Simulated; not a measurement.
FeI2:

```xyz
3
Lattice="4.0400 0.0000 0.0000 -2.0200 3.4987 0.0000 0.0000 0.0000 6.7500" Properties=species:S:1:pos:R:3 pbc="T T T"
I     2.0200    1.1662    5.0625
I     0.0000    2.3325    1.6875
Fe    0.0000    0.0000    0.0000
```

Base run:

| Item | Value |
| --- | --- |
| Program | unnamed code |
| Functional | PBEsol |
| Potentials or basis | built-in PAW |
| Cutoff | 420 eV (not typed: the program's choice for these potentials) |
| k mesh | 6 × 6 × 4 |
| Occupations | fermi-dirac, width 0.05 eV |
| Spin | collinear spin, ferromagnetic start |
| Starting moments | [0.0, 0.0, 4.5] μB |
| Fixed moment | 4.5 μB |

Its results: pressure -2.8 GPa; site moments I +0.22; Fe +3.69 μB; largest force 0.495 eV/Å.

Q: The run is repeated on the same cell with these changes: fixed moment from 4.5 μB to 6 μB; moments at the start from [0.0, 0.0, 4.5] to [0.0, 0.0, 6.0]. What comes out?

A: Pressure 2.2 GPa; site moments I +0.43; Fe +4.29 μB; largest force 0.374 eV/Å.

Caveats: the cell's inner coordinates are idealised or old, which leaves forces on the atoms; this functional lacks dispersion, which binds the layers, so the pressure and a relaxed spacing across them are unreliable; the total moment is fixed, so each spin has its own Fermi level; the PAW data sets come from PBE, with cores solved anew for the run's functional, which leaves a small shift of forces and pressure; the thresholds are loose for stress.

Time and hardware: of two timed runs behind this (PBEsol single point; inputs of 3 atoms), the shorter took 3 s of wall time and the longer 3.5 s, on 2 threads of Intel Xeon Platinum 8559C (Emerald Rapids). Launch command: `dft run input.yaml --threads 2 --pin off --max-ram 5632MiB --backend cpu --events-out ev --progress --plain --runs-dir out`. The hosts were shared with other jobs. The program was a development build.
